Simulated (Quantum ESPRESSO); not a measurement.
Here is a Quantum ESPRESSO 7.5 calculation.

scf.in

```
&CONTROL
  calculation = 'scf'
  prefix = 'pwscf'
  outdir = './tmp'
  pseudo_dir = './pseudo'
/
&SYSTEM
  ibrav = 0
  nat = 1
  ntyp = 1
  ecutwfc = 82
  nbnd = 15
  occupations = 'smearing'
  smearing = 'fd'
  degauss = 0.00367493
  force_symmorphic = .true.
/
&ELECTRONS
  conv_thr = 2d-10
  electron_maxstep = 120
  mixing_beta = 0.5
/
ATOMIC_SPECIES
Pd   106.4200 Pd.upf
CELL_PARAMETERS angstrom
   0.0000000000    1.9465000000    1.9465000000
   1.9465000000    0.0000000000    1.9465000000
   1.9465000000    1.9465000000    0.0000000000
ATOMIC_POSITIONS crystal
Pd     0.0000000000    0.0000000000    0.0000000000
K_POINTS automatic
12 12 12 0 0 0
```

The input nscf.in:

```
&CONTROL
  calculation = 'nscf'
  prefix = 'pwscf'
  outdir = './tmp'
  pseudo_dir = './pseudo'
/
&SYSTEM
  ibrav = 0
  nat = 1
  ntyp = 1
  ecutwfc = 82
  nbnd = 129
  occupations = 'smearing'
  smearing = 'fd'
  degauss = 0.00367493
  force_symmorphic = .true.
/
&ELECTRONS
  conv_thr = 1d-08
  diago_full_acc = .true.
  diago_thr_init = 1d-06
/
ATOMIC_SPECIES
Pd   106.4200 Pd.upf
CELL_PARAMETERS angstrom
   0.0000000000    1.9465000000    1.9465000000
   1.9465000000    0.0000000000    1.9465000000
   1.9465000000    1.9465000000    0.0000000000
ATOMIC_POSITIONS crystal
Pd     0.0000000000    0.0000000000    0.0000000000
K_POINTS automatic
6 6 6 0 0 0
```

Potentials or basis: PseudoDojo 0.4.1 SR PBE standard.

Launch:

```bash
$ OMP_NUM_THREADS=1 pw.x -in scf.in > scf.out
$ OMP_NUM_THREADS=1 pw.x -in nscf.in > nscf.out
```

(1) Estimate the band gap on the k mesh, mean-field level.

Answers

(1) none (metal or under the smearing width).

Caveat: the k mesh is coarse (spacing up to 0.47 Å⁻¹), so the values aren't converged.

Time and hardware: a run of the PBE single point behind this took 34 s (wall time) on one thread of Arm Neoverse V2. The host was shared, so the time is rough.
